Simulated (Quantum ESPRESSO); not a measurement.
# B2W: zone-centre phonons under several settings

```
W B
1.0
     3.02000    0.00000    0.00000
    -1.51000    2.61540    0.00000
     0.00000    0.00000    3.05000
W B
1 2
Direct
  0.00000 0.00000 0.00000
  0.66667 0.33333 0.50000
  0.33333 0.66667 0.50000
```

All runs used Quantum ESPRESSO 7.5; k mesh 10 × 10 × 9; relaxed cell; no spin polarisation.

| level | potentials | cutoff (eV) | occupations | volume (Å³/atom) | pressure (GPa) | lowest optical mode without the field (cm⁻¹) | highest optical mode without the field (cm⁻¹) |
| --- | --- | --- | --- | --- | --- | --- | --- |
| PBEsol | PseudoDojo 0.4.1 SR PBEsol standard | 1034 | cold, width 0.272 eV | 8.69 | 0.1 | 263 | 902 |
| PBE | JTH 2.0 PBE | 707 | gaussian, width 0.2 eV | ? | 0.2 | ? | ? |
| LDA | JTH 2.0 LDA | 707 | cold, width 0.2 eV | 8.51 | 0.1 | 273 | 918 |

**Question.** What stands in the row left open?

**Answer.** Volume 8.86 Å³/atom; lowest optical mode without the field 235 cm⁻¹; highest optical mode without the field 884 cm⁻¹.

Caveats: the mesh is thin for the phonons of a metal (some runs).

Wall-clock times: LDA phonon run, 9.9 min; PBEsol phonon run, 12 min; PBE phonon run, 15 min. They ran on one thread of Arm Neoverse V1. Each time covers all that its run computed. The hosts were shared with other jobs, which can slow a run.
